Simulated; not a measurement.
Runs of the program on Fe. It takes space group Fmmm (No. 69, orthorhombic). Conventional cell: a = 2.997 Å, b = 3.883 Å, c = 3.930 Å, α = 90.00°, β = 90.00°, γ = 90.00°. Fe (site symmetry mmm) has 12 Fe at 2.45 to 2.76 Å as nearest neighbours.

```tsv
task	level	spin	U	cell	k mesh	cutoff (eV)	smearing	points for each segment of the path	hubbard projectors	double counting	mesh quality	gap on the mesh (eV)	pressure (GPa)	moment (μB)	relaxed volume (Å³/atom)
relaxation of cell and atoms	PBE0	collinear, ferromagnetic start	-	relaxed	7 × 7 × 7	420	fermi-dirac 0.05 eV	-	-	-	coarse	none	-	2.87	12.31
relaxation of cell and atoms	HSEsol	collinear, ferromagnetic start	-	relaxed	7 × 7 × 7	420	fermi-dirac 0.05 eV	-	-	-	coarse	none	-	2.87	11.94
band structure	HSE03	collinear, ferromagnetic start	-	as given	7 × 7 × 7	420	fermi-dirac 0.05 eV	4	-	-	coarse	none	-	2.87	-
relaxation of cell and atoms	PBEsol	collinear, ferromagnetic start	-	relaxed	13 × 13 × 13	420	fermi-dirac 0.05 eV	-	-	-	not flagged	none	0.0	(c)	(a)
single point	LDA	collinear, ferromagnetic start	-	as given	13 × 13 × 13	420	gaussian 0.02 eV	-	-	-	not flagged	none	-18.7	(b)	-
relaxation of cell and atoms	PBEsol0	collinear, ferromagnetic start	-	relaxed	7 × 7 × 7	420	fermi-dirac 0.05 eV	-	-	-	coarse	none	-	2.87	11.92
density of states	PBEsol+U	collinear, random start	Fe d U = 6.2 eV	as given	13 × 13 × 13	420	methfessel-paxton 0.2 eV	-	ortho-atomic (the default)	fll (the default)	not flagged	none	45.5	2.93	-
single point	r2SCANh+D3(BJ)	collinear, ferromagnetic start	-	as given	7 × 7 × 7	500	gaussian 0.05 eV	-	-	-	coarse	none	-	2.87	-
single point	r2SCAN50	collinear, ferromagnetic start	-	as given	7 × 7 × 7	500	fermi-dirac 0.05 eV	-	-	-	coarse	none	-	2.92	-
relaxation of cell and atoms	HSE03	collinear, ferromagnetic start	-	relaxed	7 × 7 × 7	420	fermi-dirac 0.05 eV	-	-	-	coarse	none	-	2.88	12.40
single point	PBEsol0	collinear, ferromagnetic start	-	as given	7 × 7 × 7	420	fermi-dirac 0.05 eV	-	-	-	coarse	none	-	2.87	-
```

Alike in all rows: potentials or basis built-in PAW.

Q: Estimate the missing entries.

A: (a) 10.79; (b) 2.15; (c) 2.06.

Caveats: some runs use coarse meshes; the PAW data sets come from PBE, with cores solved anew for the run's functional, which leaves a small shift of forces and pressure; the magnetic or orbital state may not be the lowest (some runs); the plane-wave basis is chosen anew once the cell has moved, so the energies of steps on either side of that aren't comparable (some runs); so large a pressure means that the cell lies far from this level's equilibrium, or that cutoff or potentials fall short (some runs); the pressure on the cell as given is tens of GPa (some runs); the U is typed as a test and isn't derived for this compound (some runs); pairwise dispersion overbinds metals, which lowers pressure and volume (some runs).

A k mesh can miss the band edges.

A gap of «none» marks a metal or a gap under the smearing width.

Not every run made on this cell is shown here.

Cost: 11 timed runs behind this needed 9.8 s to 7.6 min of wall time each (median 95 s), on 1 to 2 threads of various AMD EPYC, Arm Neoverse and Intel Xeon processors, plus one NVIDIA H100 GPU for 6 of the runs. Among them: LDA single point, 9.8 s on one thread; PBEsol0 single point, 55 s on one NVIDIA H100 GPU, with 2 threads; r2SCAN50 single point, 61 s on one NVIDIA H100 GPU, with 2 threads; HSE03 band structure, 95 s on one NVIDIA H100 GPU, with 2 threads; PBE0 cell relaxation, 3.1 min on one NVIDIA H100 GPU, with 2 threads; HSEsol cell relaxation, 4.1 min on 2 threads. Launch command of the longest: `dft run input.yaml --threads 1 --pin off --max-ram 3584MiB --backend cpu --events-out ev --progress --plain --runs-dir out`. The times give a sense of scale, and aren't a controlled comparison. The hosts were shared with other jobs. The program was a development build.
